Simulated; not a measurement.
Crystal: Pd.

```
Pd
1.0
     2.78367    0.00000    0.00000
    -1.39183    2.41072    0.00000
     0.00000    0.00000    4.62889
Pd
2
Direct
  0.33333 0.66667 0.25000
  0.66667 0.33333 0.75000
```

This isn't the form of Pd at room conditions, which is fcc.

```yaml
Program: an electronic-structure code
Task: relaxation of cell and atoms
Functional: RPBE
Dispersion: D3(BJ)
Potentials_or_basis: built-in PAW
Cutoff: "420 eV (not typed: the program's choice for these potentials)"
k_mesh: 11 × 11 × 6
Occupations: fermi-dirac, width 0.05 eV
Spin: no spin polarisation
```

At the start: volume 15.53 Å³/atom.

Problem. How do energy, volume and symmetry change on relaxing?

Solution. It ends after 8 steps and the volume is 12.99 Å³/atom (-16.4 %); space group P6_3/mmc (No. 194, to 0.05 Å).

Step by step:
```csv
step,energy change (eV),largest force (eV/Å),volume (Å³)
1,0.0000,0.0000,31.06
2,-0.6548,0.0000,26.86
3,-0.6770,0.0000,25.57
4,-0.6830,0.0000,25.98
5,-0.6830,0.0000,25.97
6,-0.6780,0.0000,25.97
7,-0.6780,0.0000,25.98
8,-0.6780,0.0000,25.98
```

Final structure:
```
CELL_PARAMETERS angstrom
2.62638 0.00000 0.00000
-1.31319 2.27451 0.00000
0.00000 0.00000 4.34947
ATOMIC_POSITIONS crystal
Pd 0.33333 0.66667 0.25000
Pd 0.66667 0.33333 0.75000
```

Caveat: the volume moved by over 15 %; the plane-wave basis is chosen anew once the cell has moved, so the energies of steps on either side of that aren't comparable; pairwise dispersion overbinds metals, which lowers pressure and volume; the PAW data sets come from PBE, with cores solved anew for the run's functional, which leaves a small shift of forces and pressure.

Time and hardware: the RPBE+D3(BJ) cell relaxation behind this (2 atoms in its input) needed 7.8 s of wall time on 2 threads of Arm Neoverse V2, with a peak memory of 0.32 GiB. Command: `dft run input.yaml --threads 2 --pin off --max-ram 5632MiB --backend cpu --events-out ev --progress --plain --runs-dir out`. The host was shared with other jobs. The program was a development build.
